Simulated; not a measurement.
The system is CuSi2P3.

```
Cu P Si
1.0
     3.53724    0.00000    0.00000
     0.00000    3.91122    0.00000
     0.00000    0.00000    9.98184
Cu P Si
1 3 2
Cartesian
  0.0000 0.0000 9.7905
  0.0000 1.9556 8.9505
  0.0000 1.9556 3.6515
  1.7686 0.0000 6.3458
  0.0000 0.0000 4.8662
  1.7686 1.9556 7.5706
```

The cell comes from a database or a generator and needn't be the stable form of this composition.

| Item | Value |
| --- | --- |
| Program | unnamed code |
| Task | single point |
| Functional | PBE |
| Potentials or basis | built-in PAW |
| Cutoff | 420 eV (not typed: the program's choice for these potentials) |
| k mesh | 8 × 7 × 3 |
| Occupations | fermi-dirac, width 0.05 eV |
| Spin | no spin polarisation |

On this cell: pressure 0.2 GPa; largest force 0.207 eV/Å; band gap on the k mesh none (metal or under the smearing width).

The same run follows on a disturbed copy (atoms moved at random, drawn with an rms of 0.05 Å):

```
Cu P Si
1.0
     3.53724    0.00000    0.00000
     0.00000    3.91122    0.00000
     0.00000    0.00000    9.98184
Cu P Si
1 3 2
Direct
  0.99532 0.99871 0.97969
  0.00961 0.50288 0.89521
  0.00456 0.51383 0.36473
  0.49518 0.99928 0.63670
  0.00531 0.99645 0.49265
  0.49059 0.50316 0.76496
```

Q: What changes?

A: The energy (extrapolated to zero smearing) moves by +20.2 meV/atom; pressure 0.7 GPa; largest force 1.543 eV/Å; band gap on the k mesh none (metal or under the smearing width).

Forces on the atoms (eV/Å):
```
Cu   0.035  0.272  0.007
P   -1.060 -0.276  1.087
P   -0.009 -0.484  0.275
P    0.324  0.163  0.555
Si  -0.320  0.423 -0.791
Si   1.030 -0.099 -1.134
```

Stress tensor (GPa, compression positive):
```
 2.02 -0.01 -0.95
-0.01 -1.17  0.97
-0.95  0.97  1.30
```

Caveats: this functional lacks dispersion, which binds the layers, so the pressure and a relaxed spacing across them are unreliable (some runs).

Timing: of two timed runs behind this (PBE single point; inputs of 6 atoms), the shorter took 19 s of wall time and the longer 30 s, on 2 threads of Intel Xeon at 2.5 GHz (Skylake/Cascade Lake). Launch command: `dft run input.yaml --threads 2 --pin off --max-ram 5120MiB --backend cpu --events-out ev --progress --plain --runs-dir out`. The hosts were shared, so the times are rough. The program was a development build.
